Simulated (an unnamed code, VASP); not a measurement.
## CaS: VASP beside the unnamed code

The input INCAR:

```
SYSTEM = CaS
PREC = Accurate ; ENCUT = 520
EDIFF = 1E-7 ; ISMEAR = 0
SIGMA = 0.05 ; LREAL = .False.
LASPH = .True. ; NELM = 100
ALGO = Normal ; ISIF = 2
LWAVE = .False. ; LCHARG = .False.
GGA = PS ; NBANDS = 15
```

Contents of KPOINTS:

```
regular mesh
0
Gamma
  8 8 8
  0 0 0
```

File POSCAR:

```
CaS
1.0
    0.0000000000      2.7008500000      2.9140750000
    2.7008500000      0.0000000000      2.9140750000
    2.7008500000      2.7008500000      0.0000000000
Ca S
1 1
Direct
    0.0000000000      0.0000000000      0.0000000000
    0.5000000000      0.5000000000      0.5000000000
```

Input for the unnamed code:

```yaml
crystal:
  lattice:
    - [0.0, 2.70085, 2.914075]
    - [2.70085, 0.0, 2.914075]
    - [2.70085, 2.70085, 0.0]
  atoms:
    - { symbol: Ca, position: [0.0, 0.0, 0.0] }
    - { symbol: S, position: [0.5, 0.5, 0.5] }
basis:
  ecutwfc: 420
kpoints:
  mp_grid: { grid: [8, 8, 8] }
hamiltonian:
  xc: pbesol
scf:
  occupations: { method: gaussian, width: 0.05 }
output:
  forces: true
  stress: true
  eigenvalues: true
```

Change from the starting cell: strain -0.050 along x and y, +0.025 along z, atoms carried along.

Alike in both runs: task single point; functional PBEsol; k mesh 8 × 8 × 8; occupations gaussian, width 0.05 eV; no spin polarisation.

|  | VASP | unnamed code |
| --- | --- | --- |
| version | VASP 6.6.1 | unnamed code |
| potentials or method | VASP PAW PBE potentials, release 64 (Ca_sv, S) | scalar-relativistic, plane waves, PAW |
| plane-wave cutoff (eV) | 520 | 420 |
| valence electrons in the cell | 16 | 16 |

```csv
,VASP,unnamed code,unnamed code less VASP
gap on the k mesh at the Fermi level (eV),1.97,1.98,+0.009
least direct gap on the mesh (eV),2.72,2.72,+0.007
pressure (GPa),4.6,4.4,-0.25
largest component of the traceless stress (GPa),6.78,6.67,-0.115
```

Caveats: the PAW data sets were made with another functional, which shifts forces and pressure a little (VASP). A k mesh can miss the band edges.

Time and hardware:

|  | VASP | unnamed code |
| --- | --- | --- |
| wall time | not given | 3.2 s |
| run on | 1 core | 1 thread |
| processor | Intel Xeon Platinum 8259CL (Skylake/Cascade Lake) | Arm Neoverse N1 |
| launch command | `mpirun -np 1 vasp_std > vasp.out` | `dft run input.yaml --threads 1 --pin off --max-ram 1228MiB --backend cpu --events-out ev --progress --plain --runs-dir out` |

Each run was timed once on a shared host, so it is rough. A time includes anything else that the run computed. The unnamed code was a development build. These times show the scale of the cost.
